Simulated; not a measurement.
# SnS2: short molecular dynamics

Aim: for SnS2, run short molecular dynamics at set temperatures.

Computed with an electronic-structure code (DFT PBE+D3(BJ), scalar-relativistic, plane waves, PAW, unless a step's input says otherwise).

## 1. Starting point

It takes space group P-3m1 (No. 164, trigonal). The conventional cell has a = 3.598 Å, b = 3.598 Å, c = 5.494 Å, α = 90.00°, β = 90.00°, γ = 120.00°. Sn (site symmetry -3m) has 6 S at 2.53 Å as nearest neighbours. S (site symmetry 3m) has 3 Sn at 2.53 Å as nearest neighbours.

Coordinates:

```cif
data_structure
_symmetry_space_group_name_H-M 'P-3m1'
_symmetry_Int_Tables_number 164
_cell_length_a 3.5983
_cell_length_b 3.5983
_cell_length_c 5.4940
_cell_angle_alpha 90.000
_cell_angle_beta 90.000
_cell_angle_gamma 120.000
_cell_volume 61.60
loop_
_atom_site_label
_atom_site_type_symbol
_atom_site_symmetry_multiplicity
_atom_site_Wyckoff_symbol
_atom_site_fract_x
_atom_site_fract_y
_atom_site_fract_z
_atom_site_occupancy
Sn1 Sn 1 a 0.00000 0.00000 0.00000 1
S1 S 2 d 0.66667 0.33333 0.26390 1
```

The structure comes from the Crystallography Open Database.

## 2. A first look at the start

Contents of input.yaml:

```yaml
crystal:
  lattice:
    - [3.5983003419, 0.0, 0.0]
    - [-1.7991501709, 3.1162195065, 0.0]
    - [0.0, 0.0, 5.494]
  atoms:
    - { symbol: Sn, position: [0.0, 0.0, 0.0] }
    - { symbol: S, position: [0.6666666667, 0.3333333333, 0.2639] }
    - { symbol: S, position: [0.3333333333, 0.6666666667, 0.7361] }
basis:
  ecutwfc: 420
kpoints:
  mp_grid: { grid: [6, 6, 4] }
hamiltonian:
  xc: pbe
  dispersion: d3bj
scf:
  occupations: { method: gaussian, width: 0.1 }
output:
  forces: true
  stress: true
  eigenvalues: true
```

On the command line:

```console
$ dft run input.yaml --threads 4 --pin off --max-ram 5120MiB --backend cpu --events-out ev --progress --plain --runs-dir out
```

Output, shortened:

```text
Warning: RAYON_NUM_THREADS=4 ignored (pool sized by the plan → 4); use --threads N
[...]
Pseudopotentials: kind: paw
Pseudopotential: Sn, paw, valence charge 14, recommended cutoff 420 eV (normal), Sn.paw
Pseudopotential: S, paw, valence charge 6, recommended cutoff 420 eV (normal), S.paw
Functional definition: PBE
[...]
Crystal: 3 atoms, lattice volume = 61.605 Å³
Basis set: ecut = 420 eV, 1183 PW (Γ), exchange–correlation on 50×50×80 points (8 copies of the dense FFT grid, shifted against one another)
Bands: 17, of which v1, the nominal top of the filled ones, is band 13 counted from 1 (12 counted from 0)
Symmetry: 12 space group operations
Space group: P-3m1 (ITA 164), of the structure as read, at distance tolerance 3.9e-5 Å
k-points: 24 of 144
[...]
SCF iter   1: F=—  HF=-7830.310110 eV  |F-HF|=—  |Δ(HF+E_count)|=         —  Δρ=1.25e-3  dr2=8.69e-4  ethr=1.77e-3  ⟨swp⟩=6.0  Hψ=2306  notcnv=0
[...]
SCF iter   6: F=-7830.309042 eV  HF=-7830.309042 eV  |F-HF|=4.66e-10  |Δ(HF+E_count)|=   7.77e-8  Δρ=5.19e-6  dr2=1.70e-8  ethr=3.85e-10  ⟨swp⟩=5.9  Hψ=1910  notcnv=0
[...]
SCF converged after 6 iterations
Free energy (F): -7830.309042 eV
[...]
E sigma→0 (E₀):  -7830.309042 eV
Fermi energy:    8.865154 eV
[...]
--- Forces (eV/Å), atoms counted from 1 ---
  atom   1  Sn     0.00000000     0.00000000     0.00000000
  atom   2  S     -0.00000000     0.00000000     0.46379228
  atom   3  S      0.00000000    -0.00000000    -0.46379228
[...]
--- Stress (GPa, compression-positive) ---
        6.272595       0.000000      -0.000000
        0.000000       6.272595      -0.000000
       -0.000000      -0.000000       6.262756
  P = ⅓ Tr σ = 6.2693 GPa (62.693 kbar)
--- Band table (eV; the first three rows and the last of 24) ---
  k-point 0: bands = ["-13.0941", "-13.0941", "-13.0429", "-13.0096", "-13.0096", "-6.3675", "-3.9243", "1.8480", "7.2046", "7.2046", "7.3927", "7.3927", "8.2662", "10.0681", "11.5045", "13.4722", "13.4722"]
[...]
```

Run time: 0.62 s. Hardware: 4 threads of an Arm CPU, shared host; peak memory 0.34 GiB.

No relaxation comes first: the listed cell is the starting point.

## 3. The perfect supercell on the trajectory's mesh

Contents of input.yaml:

```yaml
crystal:
  lattice:
    - [5.3974505128, 3.1162195065, 0.0]
    - [5.3974505128, -3.1162195066, -5.494]
    - [1.0e-10, 6.232439013, -5.494]
  atoms:
    - { symbol: Sn, position: [0.0, 0.0, 0.0] }
    - { symbol: Sn, position: [0.0, 0.6666666667, 0.3333333333] }
    - { symbol: Sn, position: [0.0, 0.3333333333, 0.6666666667] }
    - { symbol: Sn, position: [0.5, 0.8333333333, 0.1666666667] }
    - { symbol: Sn, position: [0.5, 0.5, 0.5] }
    - { symbol: Sn, position: [0.5, 0.1666666667, 0.8333333333] }
    - { symbol: S, position: [0.4652833333, 0.86805, 0.86805] }
    - { symbol: S, position: [0.4652833333, 0.5347166667, 0.2013833333] }
    - { symbol: S, position: [0.4652833333, 0.2013833333, 0.5347166667] }
    - { symbol: S, position: [0.9652833333, 0.7013833333, 0.0347166667] }
    - { symbol: S, position: [0.9652833333, 0.36805, 0.36805] }
    - { symbol: S, position: [0.9652833333, 0.0347166667, 0.7013833333] }
    - { symbol: S, position: [0.5347166667, 0.4652833333, 0.7986166667] }
    - { symbol: S, position: [0.5347166667, 0.13195, 0.13195] }
    - { symbol: S, position: [0.5347166667, 0.7986166667, 0.4652833333] }
    - { symbol: S, position: [0.0347166667, 0.2986166667, 0.9652833333] }
    - { symbol: S, position: [0.0347166667, 0.9652833333, 0.2986166667] }
    - { symbol: S, position: [0.0347166667, 0.63195, 0.63195] }
  symmetry: { detect: false }
basis:
  ecutwfc: 420
kpoints:
  mp_grid: { grid: [2, 2, 2], shift: [0.5, 0.5, 0.5] }
hamiltonian:
  xc: pbe
  dispersion: d3bj
scf:
  occupations: { method: gaussian, width: 0.1 }
output:
  forces: true
  stress: true
  eigenvalues: true
```

On the command line:

```console
$ dft run input.yaml --threads 4 --pin off --max-ram 5120MiB --backend cpu --events-out ev --progress --plain --runs-dir out
```

Output, shortened:

```text
Warning: RAYON_NUM_THREADS=4 ignored (pool sized by the plan → 4); use --threads N
[...]
[... 4 set-up lines as earlier in the session ...]
[...]
Crystal: 18 atoms, lattice volume = 369.628 Å³
Basis set: ecut = 420 eV, 7215 PW (Γ), exchange–correlation on 90×120×120 points (8 copies of the dense FFT grid, shifted against one another)
Bands: 96, of which v1, the nominal top of the filled ones, is band 78 counted from 1 (77 counted from 0)
Symmetry: 1 space group operations
k-points: 4 of 8 (time reversal used)
[...]
SCF iter   1: F=—  HF=-46981.932139 eV  |F-HF|=—  |Δ(HF+E_count)|=         —  Δρ=1.43e-3  dr2=8.73e-3  ethr=1.77e-3  ⟨swp⟩=7.8  Hψ=1655  notcnv=0  defer=6
[...]
SCF iter   6: F=-46981.923619 eV  HF=-46981.923619 eV  |F-HF|=1.46e-11  |Δ(HF+E_count)|=   5.54e-7  Δρ=2.67e-6  dr2=1.93e-8  ethr=6.41e-11  ⟨swp⟩=10.8  Hψ=1760  notcnv=0
[...]
SCF converged after 6 iterations
Free energy (F): -46981.923619 eV
[...]
E sigma→0 (E₀):  -46981.923619 eV
Fermi energy:    8.957006 eV
[...]
--- Forces (eV/Å), atoms counted from 1 ---
  atom   1  Sn     0.00000010    -0.00000109    -0.00000035
  atom   2  Sn    -0.00000145    -0.00000030    -0.00000171
  atom   3  Sn    -0.00000061    -0.00000006     0.00000020
  atom   4  Sn     0.00000045     0.00000105     0.00000202
  atom   5  Sn     0.00000142     0.00000003    -0.00000000
  atom   6  Sn     0.00000013    -0.00000071     0.00000183
  atom   7  S      0.00418170     0.00241418     0.45535913
  atom   8  S      0.00418140     0.00241332     0.45535928
[...]
--- Stress (GPa, compression-positive) ---
        6.148110      -0.075712      -0.059684
       -0.075712       6.235535      -0.034459
       -0.059684      -0.034459       6.256251
  P = ⅓ Tr σ = 6.2133 GPa (62.133 kbar)
--- Band table (eV) ---
[...]
```

Wall time 5.4 s (4 threads of an Arm CPU, shared host); peak memory 0.9 GiB.

## 4. A trajectory at 800 K

29 steps of 3 fs with a Langevin thermostat and barostat, velocities drawn for 800 K, at 1.02 times the reference volume, target pressure 0 GPa.

input.yaml: that of step 3 with these lines changed.

```diff
@@ -2,5 +2,5 @@
   lattice:
-    - [5.3974505128, 3.1162195065, 0.0]
-    - [5.3974505128, -3.1162195066, -5.494]
-    - [1.0e-10, 6.232439013, -5.494]
+    - [5.43319626, 3.1368573232, 0.0]
+    - [5.4331962599, -3.1368573233, -5.5303851663]
+    - [1.0e-10, 6.2737146465, -5.5303851663]
   atoms:
@@ -24,3 +24,2 @@
     - { symbol: S, position: [0.0347166667, 0.63195, 0.63195] }
-  symmetry: { detect: false }
 basis:
@@ -33,3 +32,5 @@
 scf:
-  occupations: { method: gaussian, width: 0.1 }
+  occupations: { method: fermi_dirac, width: 0.0689 }
+  lower_state_search: "off"
+  convergence: { dr2_threshold: 1.0e-07 }
 output:
@@ -37,2 +38,10 @@
   stress: true
-  eigenvalues: true
+md:
+  timestep: 3.0
+  n_steps: 29
+  ensemble: npt_langevin
+  temperature: 800.0
+  initial_velocities: maxwell_boltzmann
+  seed: 55584
+  friction: 0.05
+  pressure: 0.0
```

On the command line:

```console
$ dft run input.yaml --threads 4 --pin off --max-ram 5120MiB --backend cpu --events-out ev --progress --plain --runs-dir out
```

Output, shortened:

```text
Warning: md: disabling space-group detection — thermal motion breaks the input geometry's symmetry, so no spatial operation reduces the k-mesh or symmetrises the density; time reversal is kept, so that k and −k are solved as one point where they differ and the mesh holds both, and exact [...]
Warning: md.ensemble: scf.convergence.dr2_threshold = 1e-7 eV (the SCF's general default) is looser than the 9e-8 eV advised for a trajectory that moves its cell on the stress, at its friction, temperature and timestep (5e-9 eV for each atom of the cell: 18). What an SCF threshold leaves [...]
Warning: RAYON_NUM_THREADS=4 ignored (pool sized by the plan → 4); use --threads N
[...]
[... 4 set-up lines as earlier in the session ...]
[...]
Crystal: 18 atoms, lattice volume = 377.021 Å³
Basis set: ecut = 420 eV (smoothed over ±3.0 %; plane waves to 437.0 eV, density to 1747.9 eV), 7835 PW (Γ), exchange–correlation on 90×120×120 points (8 copies of the dense FFT grid, shifted against one another)
Bands: 96, of which v1, the nominal top of the filled ones, is band 78 counted from 1 (77 counted from 0)
[... 1 set-up line as earlier in the session ...]
k-points: 4 of 8 (time reversal used)
[...]
SCF iter   1: F=—  HF=-46982.166371 eV  |F-HF|=—  |Δ(HF+E_count)|=         —  Δρ=1.29e-3  dr2=6.98e-3  ethr=1.77e-3  ⟨swp⟩=6.5  Hψ=1610  notcnv=0  defer=15
[...]
md step     0: t =     0.00 fs  T =   755.6 K  F+E_penalty+E_count = -46982.16100291 eV  E_kin = 1.757936 eV  conserved = -46980.81203183 eV  P_inst = 4.6142 GPa  V = 377.0210 Å³  selection 1  (6 SCF iters)
[...]
md step     1: t =     3.00 fs  T =   732.6 K  F+E_penalty+E_count = -46982.13220127 eV  E_kin = 1.704474 eV  conserved = -46980.81103352 eV  P_inst = 4.5757 GPa  V = 377.0574 Å³  selection 1  (6 SCF iters)
[...]
md step     2: t =     6.00 fs  T =   452.4 K  F+E_penalty+E_count = -46982.05285993 eV  E_kin = 1.052557 eV  conserved = -46980.80836930 eV  P_inst = 4.4862 GPa  V = 377.0272 Å³  selection 1  (6 SCF iters)
[... from here on, the SCF cycles and remarks between the steps are left out ...]
```

## 5. More of the same log: dynamics (npt_langevin) at 800 K, volume x 1.02

The log, continued, shortened:

```text
md step     3: t =     9.00 fs  T =   462.0 K  F+E_penalty+E_count = -46981.95293224 eV  E_kin = 1.074910 eV  conserved = -46980.80791701 eV  P_inst = 4.5610 GPa  V = 376.9548 Å³  selection 1  (6 SCF iters)
[...]
md step     9: t =    27.00 fs  T =   768.4 K  F+E_penalty+E_count = -46981.48396888 eV  E_kin = 1.787847 eV  conserved = -46980.80911151 eV  P_inst = 3.3179 GPa  V = 380.0306 Å³  selection 1  (5 SCF iters)
[...]
md step    15: t =    45.00 fs  T =   648.5 K  F+E_penalty+E_count = -46981.01032858 eV  E_kin = 1.508947 eV  conserved = -46980.80761785 eV  P_inst = 2.5703 GPa  V = 384.4899 Å³  selection 1  (5 SCF iters)
[...]
md step    21: t =    63.00 fs  T =   558.9 K  F+E_penalty+E_count = -46980.70313451 eV  E_kin = 1.300298 eV  conserved = -46980.80940168 eV  P_inst = 3.5655 GPa  V = 386.7230 Å³  selection 1  (6 SCF iters)
[...]
  atom   4  Sn    -1.62405193    -0.21903906    -1.44882929
  atom   5  Sn     1.33343835     0.01391867    -0.68723605
  atom   6  Sn     0.79343163    -0.49682615    -0.96745857
  atom   7  S     -1.44182876     0.96265385     1.69718628
  atom   8  S      0.37041304    -1.36549775     0.73874480
[...]
--- Stress (GPa, compression-positive) ---
        3.465042      -0.064160      -1.015677
       -0.064160       2.979235       0.012858
       -1.015677       0.012858       3.970755
  P = ⅓ Tr σ = 3.4717 GPa (34.717 kbar)
--- MD trajectory: 29 steps, t = 0.0 → 87.0 fs ---
  final state: T = 893.8 K   F+E_penalty+E_count = -46980.99407283 eV   E_kin = 2.079671 eV
  conserved energy: peak-to-peak 6.069e-3 eV (3.371e-4 eV/atom) over 87.0 fs
  cell: V = 387.7396 Å³ at the end; means of 30 rows, the approach among them: V = 382.8906 Å³, P_inst = 3.7197 GPa
  mean static stress (GPa): xx 3.3571  yy 3.2952  zz 3.2251  yz -0.0361  xz -0.4082  xy -0.0404
  the result is of one more SCF, on plane waves selected at the last cell: its energy does not rank with the rows'
```

It took 2.6 min on 4 threads of an Arm CPU, shared host; peak memory 1.1 GiB.

## 6. The trajectory in numbers

Step by step (energy changes from step 0; pressure with its kinetic part):

| time (fs) | T (K) | potential (meV/atom) | pressure (GPa) |
| --- | --- | --- | --- |
| 0.0 | 756 | 0.0 | 4.6 |
| 3.0 | 733 | 1.6 | 4.6 |
| 6.0 | 452 | 6.0 | 4.5 |
| 9.0 | 462 | 11.6 | 4.6 |
| 12.0 | 482 | 17.3 | 4.6 |
| 15.0 | 560 | 23.3 | 4.5 |
| 18.0 | 442 | 29.2 | 4.2 |
| 21.0 | 513 | 33.1 | 3.9 |
| 24.0 | 590 | 35.4 | 3.5 |
| 27.0 | 768 | 37.6 | 3.3 |
| 30.0 | 888 | 40.3 | 3.2 |
| 33.0 | 798 | 43.7 | 3.0 |
| 36.0 | 822 | 48.5 | 2.9 |
| 39.0 | 667 | 53.2 | 2.7 |
| 42.0 | 748 | 58.3 | 2.6 |
| 45.0 | 648 | 63.9 | 2.6 |
| 48.0 | 562 | 67.7 | 2.7 |
| 51.0 | 610 | 71.0 | 2.9 |
| 54.0 | 640 | 74.7 | 3.1 |
| 57.0 | 488 | 77.6 | 3.1 |
| 60.0 | 422 | 79.7 | 3.2 |
| 63.0 | 559 | 81.0 | 3.6 |
| 66.0 | 545 | 80.2 | 3.8 |
| 69.0 | 702 | 78.0 | 4.2 |
| 72.0 | 674 | 76.7 | 4.3 |
| 75.0 | 708 | 75.0 | 4.4 |
| 78.0 | 801 | 72.7 | 4.4 |
| 81.0 | 938 | 69.6 | 4.4 |
| 84.0 | 890 | 66.6 | 4.2 |
| 87.0 | 894 | 64.8 | 4.0 |

Positions and forces at chosen times:

```xyz
18
Lattice="5.476 3.162 0.000 5.476 -3.162 -5.574 0.000 6.324 -5.574" Properties=species:S:1:pos:R:3:forces:R:3 pbc="T T T" time_fs=57.0 T_K=488
Sn   -0.267   -0.088   -0.106    2.170    0.394    0.921
Sn    3.521    0.159   -5.661    0.632   -1.696   -0.435
Sn    1.805    3.082   -5.652   -0.692    1.343   -0.155
Sn    7.376   -0.023   -5.513   -0.891    0.592   -0.469
Sn    5.359    3.130   -5.527    0.943   -0.273   -0.489
Sn    3.590    6.321   -5.646    0.257   -0.712   -0.669
S     7.258    4.141   -9.911   -0.093   -0.028    1.454
S     5.415    0.898   -4.122    0.222    1.067   -0.019
S     3.596    4.184   -4.106   -0.175    0.273   -0.329
S     9.206    1.224   -4.141   -1.114   -0.899    0.615
S     7.373    4.230   -4.122   -1.141    0.194    0.463
S     5.371    7.393   -4.115    0.279   -0.411   -0.433
S     5.522    5.235   -7.169   -0.479   -0.274    0.867
S     3.655    2.099   -1.575   -1.211   -0.547   -0.684
S     7.229    2.033   -7.109   -0.298    0.207    0.706
S     1.695    5.403   -7.191    0.393   -0.894    0.722
S     5.277   -1.140   -6.870    0.950    1.111   -1.802
S     3.590    2.110   -7.151    0.248    0.552   -0.264
18
Lattice="5.484 3.166 0.000 5.484 -3.166 -5.582 0.000 6.333 -5.582" Properties=species:S:1:pos:R:3:forces:R:3 pbc="T T T" time_fs=87.0 T_K=894
Sn   -0.199   -0.116   -0.137    0.819    0.550   -0.174
Sn    3.585    0.090   -5.706    0.162   -0.548   -0.397
Sn    1.847    3.099   -5.692   -1.084    0.904    0.377
Sn    7.363    0.008   -5.506   -1.624   -0.219   -1.449
Sn    5.358    3.202   -5.560    1.333    0.014   -0.687
Sn    3.644    6.312   -5.667    0.793   -0.497   -0.967
S     7.374    4.079   -9.951   -1.442    0.963    1.697
S     5.381    1.187   -4.219    0.370   -1.366    0.739
S     3.618    4.218   -4.212   -0.502    0.463    0.834
S     9.032    1.134   -4.226    0.948    0.065    0.987
S     7.404    4.233   -4.137   -0.921    0.272    0.064
S     5.386    7.436   -4.127    0.349   -0.511   -0.490
S     5.561    5.118   -7.136   -0.614    1.028   -0.005
S     3.510    2.017   -1.622    0.377    0.581    0.229
S     7.189    2.256   -7.084    0.089   -0.961    0.034
S     1.775    5.367   -7.133   -0.195   -1.093   -0.066
S     5.328   -1.137   -7.080    0.487    0.595    0.069
S     3.579    2.198   -7.125    0.653   -0.242   -0.794
```

## 7. What came out

| quantity | value |
| --- | --- |
| mean temperature, second half (800 K run) | 672 K, spread 148 K |
| mean pressure, second half (800 K run) | 3.7 GPa |
| mean potential energy above the perfect cell (800 K run) | 60 meV/atom |
| mean volume, second half (800 K run) | 21.48 Å³/atom |
| mean square move, first to last frame (800 K run) | S 0.02, Sn 0.02 Å² |

**Reading.** Over the second half of the 800 K run the temperature averages 672 K, with a standard deviation of 148 K. The trajectories are far too short for converged averages.
